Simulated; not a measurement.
The calculation used DFT PBE, scalar-relativistic, plane waves, PAW. Settings: cutoff 420 eV, Γ-centred meshes spaced at most about 0.3 Å⁻¹, and about 0.25 Å⁻¹ or finer for metals (2π included), Gaussian smearing. No spin polarisation.

Temperature and zero-point effects are left out.

Question: Order these relaxed structures of NaP5 by energy, lowest first, with the energy over the lowest of them.
A.

```cif
data_structure
_symmetry_space_group_name_H-M 'P6/mmm'
_symmetry_Int_Tables_number 191
_cell_length_a 6.2791
_cell_length_b 6.2791
_cell_length_c 3.2123
_cell_angle_alpha 90.000
_cell_angle_beta 90.000
_cell_angle_gamma 120.000
_cell_volume 109.68
loop_
_atom_site_label
_atom_site_type_symbol
_atom_site_symmetry_multiplicity
_atom_site_Wyckoff_symbol
_atom_site_fract_x
_atom_site_fract_y
_atom_site_fract_z
_atom_site_occupancy
Na1 Na 1 a 0.00000 0.00000 0.00000 1
P1 P 2 c 0.33333 0.66667 0.00000 1
P2 P 3 g 0.50000 0.00000 0.50000 1
```

B.

```cif
data_structure
_symmetry_space_group_name_H-M 'Pnma'
_symmetry_Int_Tables_number 62
_cell_length_a 11.0169
_cell_length_b 6.5633
_cell_length_c 7.1253
_cell_angle_alpha 90.000
_cell_angle_beta 90.000
_cell_angle_gamma 90.000
_cell_volume 515.21
loop_
_atom_site_label
_atom_site_type_symbol
_atom_site_symmetry_multiplicity
_atom_site_Wyckoff_symbol
_atom_site_fract_x
_atom_site_fract_y
_atom_site_fract_z
_atom_site_occupancy
Na1 Na 4 c 0.42493 0.25000 0.09565 1
P1 P 4 c 0.30994 0.25000 0.48073 1
P2 P 4 c 0.68662 0.25000 0.56619 1
P3 P 4 c 0.13911 0.25000 0.63491 1
P4 P 8 d 0.08208 0.01367 0.09298 1
```

C.

```cif
data_structure
_symmetry_space_group_name_H-M 'F-43m'
_symmetry_Int_Tables_number 216
_cell_length_a 7.7596
_cell_length_b 7.7596
_cell_length_c 7.7596
_cell_angle_alpha 90.000
_cell_angle_beta 90.000
_cell_angle_gamma 90.000
_cell_volume 467.22
loop_
_atom_site_label
_atom_site_type_symbol
_atom_site_symmetry_multiplicity
_atom_site_Wyckoff_symbol
_atom_site_fract_x
_atom_site_fract_y
_atom_site_fract_z
_atom_site_occupancy
Na1 Na 4 a 0.00000 0.00000 0.00000 1
P1 P 4 c 0.25000 0.25000 0.25000 1
P2 P 16 e 0.10321 0.39679 0.89679 1
```

Answer: B (0 meV/atom), A (434 meV/atom), C (606 meV/atom). Forms: B Pnma; A P6/mmm; C F-43m. Counting P atoms around Na (those within 1.25 times the shortest such distance or 1.15 times the sum of covalent radii; the shortest distance is added where it is long for a bond): B has Na 7; A has Na 18 from 3.5 Å; C has Na 16 from 3.3 Å. B holds P–P bonds in all directions (shortest 2.18 Å); A holds P–P bonds in all directions (shortest 2.42 Å); C holds P–P units of three or more atoms (shortest 2.27 Å). Origin: A and C, invented; B, reached from a cell as deposited in COD.

Cells relaxed within their symmetry can be saddle points. Some types were kept out of the candidates beforehand, so the set may lack a known form.
